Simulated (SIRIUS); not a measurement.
# MoP (P-6m2) in SIRIUS: settings compared, part 2 of 2

SIRIUS 7.12.0. Earlier steps stand in the parts before.

**3. Single point, WC**

Contents of sirius.json:

```json
{
  "control": {
    "processing_unit": "cpu",
    "std_evp_solver_name": "lapack",
    "gen_evp_solver_name": "lapack",
    "verbosity": 2,
    "print_forces": true,
    "ortho_rf": true,
    "use_second_variation": true,
    "rmt_max": 3.0,
    "num_bands_to_print": 23,
    "save_wf": true
  },
  "parameters": {
    "electronic_structure_method": "full_potential_lapwlo",
    "xc_functionals": ["XC_GGA_X_WC", "XC_GGA_C_PBE"],
    "core_relativity": "dirac",
    "valence_relativity": "none",
    "num_fv_states": 23,
    "smearing": "gaussian",
    "smearing_width": 0.0018374661,
    "pw_cutoff": 20,
    "gk_cutoff": 3.68,
    "lmax_apw": 10,
    "lmax_rho": 8,
    "lmax_pot": 8,
    "num_mag_dims": 0,
    "auto_rmt": 0,
    "ngridk": [10, 10, 8],
    "shiftk": [0, 0, 0],
    "num_dft_iter": 80,
    "energy_tol": 1e-07,
    "density_tol": 1e-05,
    "use_symmetry": true
  },
  "settings": {"tol_ne": 1e-10},
  "iterative_solver": {"type": "exact"},
  "mixer": {"type": "anderson", "beta": 0.5, "max_history": 8},
  "unit_cell": {
    "lattice_vectors": [[6.0905872997, 0.0, 0.0], [-3.0452936498, 5.2746033255, 0.0], [0.0, 0.0, 6.0301160637]],
    "atom_types": ["Mo", "P"],
    "atom_files": {"Mo": "Mo.json", "P": "P.json"},
    "atoms": {"Mo": [[0.0, 0.0, 0.0]], "P": [[0.3333333333, 0.6666666667, 0.5]]}
  }
}
```

Contents of Mo.json:

```json
{
  "name": "molybdenum",
  "symbol": "Mo",
  "number": 42,
  "mass": 95.96,
  "rmin": 1e-06,
  "rmt": 2.39,
  "nrmt": 800,
  "rinf": 17.03,
  "core": "1s2s2p3s3p3d",
  "valence": [
    {"basis": [{"enu": 0.23, "dme": 0, "n": 0, "auto": 0}, {"enu": 0.23, "dme": 1, "n": 0, "auto": 0}]},
    {"l": 0, "n": 1, "basis": [{"enu": 0.33, "dme": 0, "n": 0, "auto": 0}]},
    {"l": 1, "n": 2, "basis": [{"enu": 0.33, "dme": 0, "n": 0, "auto": 0}]},
    {"l": 2, "n": 3, "basis": [{"enu": 0.33, "dme": 0, "n": 0, "auto": 0}]},
    {"l": 3, "n": 4, "basis": [{"enu": 0.33, "dme": 0, "n": 0, "auto": 0}]}
  ],
  "lo": [
    {"l": 0, "basis": [{"enu": 0.33, "dme": 0, "n": 0, "auto": 0}, {"enu": 0.33, "dme": 1, "n": 0, "auto": 0}]},
    {
      "l": 0,
      "basis": [{"enu": -1.8859, "dme": 0, "n": 4, "auto": 1}, {"enu": -1.8859, "dme": 1, "n": 4, "auto": 1}]
    },
    {
      "l": 0,
      "basis": [{"enu": -1.8859, "dme": 1, "n": 4, "auto": 1}, {"enu": 0.33, "dme": 0, "n": 0, "auto": 0}]
    },
    {"l": 0, "basis": [{"enu": 0.33, "dme": 0, "n": 0, "auto": 0}, {"enu": 3.1311, "dme": 0, "n": 0, "auto": 0}]},
    {"l": 1, "basis": [{"enu": 0.33, "dme": 0, "n": 0, "auto": 0}, {"enu": 0.33, "dme": 1, "n": 0, "auto": 0}]},
    {
      "l": 1,
      "basis": [{"enu": -0.9413, "dme": 0, "n": 4, "auto": 1}, {"enu": -0.9413, "dme": 1, "n": 4, "auto": 1}]
    },
    {
      "l": 1,
      "basis": [{"enu": -0.9413, "dme": 1, "n": 4, "auto": 1}, {"enu": 0.33, "dme": 0, "n": 0, "auto": 0}]
    },
    {"l": 1, "basis": [{"enu": 0.33, "dme": 0, "n": 0, "auto": 0}, {"enu": 3.5512, "dme": 0, "n": 0, "auto": 0}]},
    {"l": 2, "basis": [{"enu": 0.33, "dme": 0, "n": 0, "auto": 0}, {"enu": 0.33, "dme": 1, "n": 0, "auto": 0}]},
    {"l": 2, "basis": [{"enu": 0.33, "dme": 1, "n": 0, "auto": 0}, {"enu": 0.33, "dme": 2, "n": 0, "auto": 0}]},
    {"l": 2, "basis": [{"enu": 0.33, "dme": 0, "n": 0, "auto": 0}, {"enu": 3.061, "dme": 0, "n": 0, "auto": 0}]},
    {"l": 3, "basis": [{"enu": 0.33, "dme": 0, "n": 0, "auto": 0}, {"enu": 0.33, "dme": 1, "n": 0, "auto": 0}]},
    {"l": 3, "basis": [{"enu": 0.33, "dme": 0, "n": 0, "auto": 0}, {"enu": 3.3762, "dme": 0, "n": 0, "auto": 0}]}
  ],
  "free_atom": [... radial grid and density of the free atom, the start of the SCF ...]
}
```

Contents of P.json:

```json
{
  "name": "phosphorus",
  "symbol": "P",
  "number": 15,
  "mass": 30.973762,
  "rmin": 1e-06,
  "rmt": 2.16,
  "nrmt": 800,
  "rinf": 15.16,
  "core": "1s",
  "valence": [
    {"basis": [{"enu": 0.23, "dme": 0, "n": 0, "auto": 0}, {"enu": 0.23, "dme": 1, "n": 0, "auto": 0}]},
    {"l": 0, "n": 1, "basis": [{"enu": 0.2255, "dme": 0, "n": 0, "auto": 0}]},
    {"l": 1, "n": 2, "basis": [{"enu": 0.33, "dme": 0, "n": 0, "auto": 0}]},
    {"l": 2, "n": 3, "basis": [{"enu": 0.33, "dme": 0, "n": 0, "auto": 0}]},
    {"l": 3, "n": 4, "basis": [{"enu": 0.33, "dme": 0, "n": 0, "auto": 0}]}
  ],
  "lo": [
    {
      "l": 0,
      "basis": [{"enu": 0.2255, "dme": 0, "n": 0, "auto": 0}, {"enu": 0.2255, "dme": 1, "n": 0, "auto": 0}]
    },
    {
      "l": 0,
      "basis": [{"enu": 0.2255, "dme": 1, "n": 0, "auto": 0}, {"enu": 0.2255, "dme": 2, "n": 0, "auto": 0}]
    },
    {
      "l": 0,
      "basis": [{"enu": -5.8206, "dme": 0, "n": 2, "auto": 1}, {"enu": -5.8206, "dme": 1, "n": 2, "auto": 1}]
    },
    {
      "l": 0,
      "basis": [{"enu": 0.2255, "dme": 0, "n": 0, "auto": 0}, {"enu": 2.7975, "dme": 0, "n": 0, "auto": 0}]
    },
    {"l": 1, "basis": [{"enu": 0.33, "dme": 0, "n": 0, "auto": 0}, {"enu": 0.33, "dme": 1, "n": 0, "auto": 0}]},
    {
      "l": 1,
      "basis": [{"enu": -4.0388, "dme": 0, "n": 2, "auto": 1}, {"enu": -4.0388, "dme": 1, "n": 2, "auto": 1}]
    },
    {
      "l": 1,
      "basis": [{"enu": -4.0388, "dme": 1, "n": 2, "auto": 1}, {"enu": 0.33, "dme": 0, "n": 0, "auto": 0}]
    },
    {"l": 1, "basis": [{"enu": 0.33, "dme": 0, "n": 0, "auto": 0}, {"enu": 4.2738, "dme": 0, "n": 0, "auto": 0}]},
    {"l": 2, "basis": [{"enu": 0.33, "dme": 0, "n": 0, "auto": 0}, {"enu": 0.33, "dme": 1, "n": 0, "auto": 0}]},
    {"l": 2, "basis": [{"enu": 0.33, "dme": 1, "n": 0, "auto": 0}, {"enu": 0.33, "dme": 2, "n": 0, "auto": 0}]},
    {"l": 2, "basis": [{"enu": 0.33, "dme": 0, "n": 0, "auto": 0}, {"enu": 3.6736, "dme": 0, "n": 0, "auto": 0}]},
    {"l": 3, "basis": [{"enu": 0.33, "dme": 0, "n": 0, "auto": 0}, {"enu": 0.33, "dme": 1, "n": 0, "auto": 0}]}
  ],
  "free_atom": [... radial grid and density of the free atom, the start of the SCF ...]
}
```

Contents of sirius_start.json:

```json
{
  "control": {
    "processing_unit": "cpu",
    "std_evp_solver_name": "lapack",
    "gen_evp_solver_name": "lapack",
    "verbosity": 1,
    "print_forces": false,
    "ortho_rf": true,
    "use_second_variation": true,
    "rmt_max": 3.0,
    "num_bands_to_print": 23,
    "save_wf": false
  },
  "parameters": {
    "electronic_structure_method": "full_potential_lapwlo",
    "xc_functionals": ["XC_LDA_X", "XC_LDA_C_PW"],
    "core_relativity": "dirac",
    "valence_relativity": "none",
    "num_fv_states": 23,
    "smearing": "fermi_dirac",
    "smearing_width": 0.0055123983,
    "pw_cutoff": 20,
    "gk_cutoff": 2.95,
    "lmax_apw": 10,
    "lmax_rho": 8,
    "lmax_pot": 8,
    "num_mag_dims": 0,
    "auto_rmt": 0,
    "ngridk": [4, 4, 3],
    "shiftk": [0, 0, 0],
    "num_dft_iter": 30,
    "energy_tol": 0.01,
    "density_tol": 0.05,
    "use_symmetry": true
  },
  "settings": {"tol_ne": 1e-10},
  "iterative_solver": {"type": "exact"},
  "mixer": {"type": "anderson", "beta": 0.5, "max_history": 8},
  "unit_cell": {
    "lattice_vectors": [[6.0905872997, 0.0, 0.0], [-3.0452936498, 5.2746033255, 0.0], [0.0, 0.0, 6.0301160637]],
    "atom_types": ["Mo", "P"],
    "atom_files": {"Mo": "Mo.json", "P": "P.json"},
    "atoms": {"Mo": [[0.0, 0.0, 0.0]], "P": [[0.3333333333, 0.6666666667, 0.5]]}
  }
}
```

Potentials or basis: all-electron FP-LAPW (no relativity for the valence), apw+lo standard.

The run is started by

```bash
$ OMP_NUM_THREADS=1 sirius.scf --input=sirius_start.json --output=start.json
$ OMP_NUM_THREADS=1 sirius.scf --input=sirius.json --output=output.json --task=1
```

It converged, with:

```
Free energy                                       : -119453.9905 eV
Band gap on the k mesh                            : none (metal or under the smearing width)
All electrons inside the program's atomic spheres : Mo 40.06; P 13.45 (radii Mo 2.39, P 2.16 bohr)
```

Levels at points of the mesh, in eV from the Fermi level:
| k point | band 11 | band 12 | band 13 | band 14 | band 15 | band 16 | band 17 | band 18 |
| --- | --- | --- | --- | --- | --- | --- | --- | --- |
| (0.00, 0.00, 0.00) | -3.24 | -3.24 | -0.49 | 0.27 | 0.27 | 4.25 | 4.25 | 5.78 |
| (0.50, 0.00, 0.00) | -3.87 | -3.68 | -1.09 | -0.42 | 1.73 | 2.43 | 4.76 | 6.39 |
| (0.00, 0.00, 0.50) | -2.67 | -2.67 | -1.65 | -1.65 | 1.36 | 3.02 | 3.02 | 8.07 |
| (0.50, 0.00, 0.50) | -5.05 | -4.36 | -0.77 | 1.43 | 1.82 | 3.68 | 5.64 | 6.27 |

Caveat: relativity is left out for the valence states, which matters for the heavier elements.
